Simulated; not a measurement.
**Structures of Sb2Rh: which is lowest?**

Plane-wave DFT with scalar-relativistic PAW potentials, cutoff 420 eV, Γ-centred meshes chosen by cell and gap, Gaussian smearing with energies taken to zero width. Every cell was relaxed (cell and atoms) in a run of its own, within the symmetry of its start. Functional: PBE.

Relaxed structures (starts from databases or built by putting these elements on another compound's sites):
A. Fm-3m, 3 atoms in the computed cell, a = 6.490 Å; sites (symmetry × multiplicity) Sb -43m × 8, Rh m-3m × 4; start: built
B. P2_1/c, 12 atoms in the computed cell, a = 6.707 Å, b = 6.648 Å, c = 6.785 Å, β = 116.4°; sites (symmetry × multiplicity) Sb 1 × 4 + 1 × 4, Rh 1 × 4; start: database
C. I4/mmm, 3 atoms in the computed cell, a = 3.253 Å, c = 12.785 Å; sites (symmetry × multiplicity) Sb 4mm × 4, Rh 4/mmm × 2; start: built

Q: Rank them by energy. Could pressure change the order?

A:
| structure | group | E − E(lowest) (meV/atom) | V (Å³/atom) | gap on mesh (eV) |
| --- | --- | --- | --- | --- |
| B | P2_1/c | 0.0 | 22.58 | 0.00 |
| A | Fm-3m | 144 | 22.78 | 0.00 |
| C | I4/mmm | 228 | 22.54 | 0.00 |

B is lowest, 144 meV/atom under A. The two lowest differ in volume by under 3 %, too little for a first-order estimate of what pressure does to that pair (other pairs aren't weighed here); with rigid cells even 3 % in favour of the higher one would need about 34 GPa. Other structures may lie lower than all of these, and vibrations aren't counted.

Spin-orbit coupling is left out, which matters for the bands of heavy elements.

Timing: 3 timed runs behind this (PBE cell relaxation; inputs of 3 to 12 atoms) took 15 s to 2.5 min of wall time each, on 1 to 4 threads of Intel Xeon 6975P-C (Granite Rapids) or Intel Xeon Platinum 8375C (Ice Lake). Launch command of the longest: `dft run input.yaml --threads 4 --pin off --max-ram 10240MiB --backend cpu --events-out ev --progress --plain --runs-dir out`. The hosts were shared, so the times are rough. The program was a development build.
